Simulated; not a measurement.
BHO₂, one structure, two calculations

Cell: a Materials Project structure (computed, not necessarily an observed phase).

Space group Pnma (No. 62); a = 9.5578, b = 5.9773, c = 7.9396 Å.

```
site  Wyckoff  site symmetry       x       y       z
  B1       4c            .m.  0.6675  0.2500  0.5034
  B5       4c            .m.  0.9162  0.2500  0.5012
  B9       4c            .m.  0.7905  0.2500  0.2429
 H13       4c            .m.  0.9581  0.2500  0.9721
 H17       4c            .m.  0.7013  0.2500  0.0166
 H21       4c            .m.  0.0396  0.2500  0.7042
 O25       4c            .m.  0.5462  0.2500  0.5923
 O29       4c            .m.  0.7923  0.2500  0.5911
 O33       4c            .m.  0.0424  0.2500  0.5789
 O37       4c            .m.  0.6672  0.2500  0.3310
 O41       4c            .m.  0.9140  0.2500  0.3290
 O45       4c            .m.  0.7943  0.2500  0.0716
```

One atom of each set is listed.

First run. All values are calculated (DFT, PBE, plane waves and PAW, scalar-relativistic, 420 eV cutoff, Γ-centred 2×4×3 k-points, Fermi–Dirac smearing 0.02 eV), not measured.

| site | V_zz (10²¹ V/m²) | η |
| --- | --- | --- |
| B1 | 2.43 | 0.22 |
| B5 | 2.43 | 0.26 |
| B9 | 2.46 | 0.23 |
| H13 | 3.30 | 0.08 |
| H17 | 3.11 | 0.08 |
| H21 | 2.91 | 0.11 |
| O25 | 10.25 | 0.46 |
| O29 | 8.26 | 0.41 |
| O33 | 8.96 | 0.51 |
| O37 | 8.56 | 0.68 |
| O41 | 8.45 | 0.66 |
| O45 | 9.65 | 0.48 |

Second run. The same atoms and settings, except that the functional is PBEsol.

(1) Given the first result, estimate the second.

Results:

(1) 

| site | V_zz | η | change of V_zz |
| --- | --- | --- | --- |
| B1 | 2.40 | 0.22 | -0.03 |
| B5 | 2.41 | 0.26 | -0.02 |
| B9 | 2.43 | 0.23 | -0.03 |
| H13 | 3.35 | 0.07 | +0.05 |
| H17 | 3.16 | 0.07 | +0.05 |
| H21 | 2.96 | 0.10 | +0.05 |
| O25 | 9.88 | 0.46 | -0.37 |
| O29 | 8.06 | 0.45 | -0.20 |
| O33 | 8.59 | 0.51 | -0.37 |
| O37 | 8.36 | 0.70 | -0.20 |
| O41 | 8.22 | 0.69 | -0.23 |
| O45 | 9.27 | 0.47 | -0.38 |

The largest change of V_zz is on O45, from 9.65 to 9.27. In per cent, |V_zz| changes by -1 on B, +1 to +2 on H, -4 to -2 on O (all sites that start above 0.5).

For the first run: At this cell the principal stresses reach 6 GPa in size with PBE, which can matter for small gradients. The largest force is 0.5 eV/Å, so the atoms aren't at the calculated equilibrium and relaxing them would move these values.
For the second run: The largest force is 0.5 eV/Å, so the atoms aren't at the calculated equilibrium and relaxing them would move these values.

Run times: of two timed runs behind this (inputs of 48 atoms), the shorter took 1.9 min of wall time and the longer 2 min, on one thread of Arm Neoverse V1. Launch command: `dft run input.yaml --threads 1 --pin off --max-ram 3072MiB --backend cpu --events-out ev --progress --plain --runs-dir out`. The hosts were shared, and the program was a development build.
